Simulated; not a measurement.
**HgO from a semilocal functional to hybrids**

```yaml
crystal:
  lattice:
    - [3.74269, 0.00000, 0.00000]
    - [-1.87134, 3.24126, 0.00000]
    - [0.00000, 0.00000, 8.92102]
  atoms:
    - { symbol: Hg, position: [0.78165, 0.78165, 0.00000] }
    - { symbol: Hg, position: [0.21835, 0.00000, 0.66667] }
    - { symbol: Hg, position: [0.00000, 0.21835, 0.33333] }
    - { symbol: O, position: [0.42962, 0.42962, 0.50000] }
    - { symbol: O, position: [0.57038, 0.00000, 0.16667] }
    - { symbol: O, position: [0.00000, 0.57038, 0.83333] }
```

All runs: unnamed code, plane waves and PAW, scalar-relativistic (no spin–orbit coupling), 4×4×2 k-mesh, Gaussian smearing of 0.05 eV, no spin polarisation. Semilocal reference PBE: gap 1.57 eV, pressure 0.9 GPa. The hybrids carry no U.

Q: Order these functionals by the gap that they give, smallest first.
A. PBE0-type hybrid with an exact-exchange fraction taken as 1/ε∞
B. r2SCANh
C. wPBEh
D. HSE06-type hybrid with an exact-exchange fraction of 0.15
E. PBE0-type hybrid with an exact-exchange fraction of 0.15

A: D (2.27 eV), B (2.56 eV), E (2.70 eV), C (2.74 eV), A (2.98 eV).

Q: What are the full results?

A: 
| functional | gap | pressure (GPa) | cutoff (eV) | core-seconds |
| --- | --- | --- | --- | --- |
| HSE06-type hybrid with an exact-exchange fraction of 0.15 | 2.27 eV | -1.4 | 420 | 47 |
| r2SCANh | 2.56 eV | -3.9 | 500 | 76 |
| PBE0-type hybrid with an exact-exchange fraction of 0.15 | 2.70 eV | -1.5 | 420 | 47 |
| wPBEh | 2.74 eV | -2.7 | 420 | 51 |
| PBE0-type hybrid with an exact-exchange fraction taken as 1/ε∞ | 2.98 eV | -2.0 | 420 | 270 |

In the PBE0 form the gap grows almost linearly with the exact-exchange fraction, by 0.76 eV for each tenth. The dielectric-dependent PBE0 form takes the fraction 0.187 = 1/ε∞, that is ε∞ = 5.4. On shared hosts the hybrid runs at the reference's cutoff took roughly 14 to 81 times the core time of the semilocal one on the same mesh, with some more bands.

Caveats: core times come from shared hosts and scatter; gaps are read on a coarse mesh; stress loosely converged; the structure was taken from the Materials Project database, whose cells are computed, and wasn't matched to a measured crystal.

Hardware used for the timed runs behind this: 4 threads of Arm Neoverse V2. The machines were shared with other jobs. The program was a development build.
